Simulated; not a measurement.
Ca3SiO (Imma) from a database structure, relaxed with r2SCAN. Space group Imma (No. 74), orthorhombic; conventional cell a = 6.636 Å, b = 9.388 Å, c = 6.658 Å, 20.74 Å³ an atom. Around Ca lie 2 O at 2.36 Å and 1 Si at 3.10 Å; around Ca lie 2 O at 2.36 Å and 2 Si at 3.20 Å; around Si lie 5 Ca at 3.10–3.20 Å; around O lie 6 Ca at 2.36 Å.

```cif
data_structure
_symmetry_space_group_name_H-M 'Imma'
_symmetry_Int_Tables_number 74
_cell_length_a 6.6356
_cell_length_b 9.3881
_cell_length_c 6.6578
_cell_angle_alpha 90.000
_cell_angle_beta 90.000
_cell_angle_gamma 90.000
_cell_volume 414.75
loop_
_atom_site_label
_atom_site_type_symbol
_atom_site_symmetry_multiplicity
_atom_site_Wyckoff_symbol
_atom_site_fract_x
_atom_site_fract_y
_atom_site_fract_z
_atom_site_occupancy
Ca1 Ca 4 e 0.00000 0.25000 0.46477 1
Ca2 Ca 8 g 0.25000 0.01789 0.75000 1
Si1 Si 4 e 0.50000 0.25000 0.50075 1
O1 O 4 b 0.50000 0.00000 0.00000 1
```

The questions ask for values computed with a plane-wave code on this geometry. The values are computed, spin-unpolarised, and not measurements.

Given (6×6×6 mesh): With r2SCAN the gap is 0.29 eV and direct, at Γ.

Q: How does the gap change from r2SCAN to PBE (6×6×6)?

A: PBE gives a direct gap of 0.06 eV at Γ. (With 0.02 eV of smearing so small a gap leaves both edges partly filled, and it could close between the points sampled.) The gap differs by -0.23 eV from r2SCAN's.

Q: What does HSE06 give for the gap (4×4×4 mesh)?

A: With HSE06 the gap is 0.58 eV and direct, at Γ. The gap differs by +0.29 eV from r2SCAN's.

Q: How do the levels compare, in gap and in cost?

A: r2SCAN covers 45 % of the step from PBE to HSE06, while HSE06 needs about 12 times r2SCAN's cost (on a coarser mesh). All these functionals give a gap of the same kind, direct.

The meshes of the hybrids are coarse, so their gaps aren't converged to the digits shown.

Gaps under 0.1 eV (PBE) can't be told from a closed one: the bands may be in normal order or already inverted, which a gap's size doesn't show.

Wall times with 10 atoms in the input: PBE band structure, 12 s; r2SCAN single point, 15 s; PBE relaxation, 29 s; r2SCAN relaxation, 81 s; HSE06 single point, 3 min. They ran on 4 threads of Arm Neoverse V2. Launch command: `dft run input.yaml --threads 4 --pin off --max-ram 6451MiB --backend cpu --events-out ev --progress --plain --runs-dir out`. Each time covers all that its run computed. The hosts were shared with other jobs. The program was a development build.
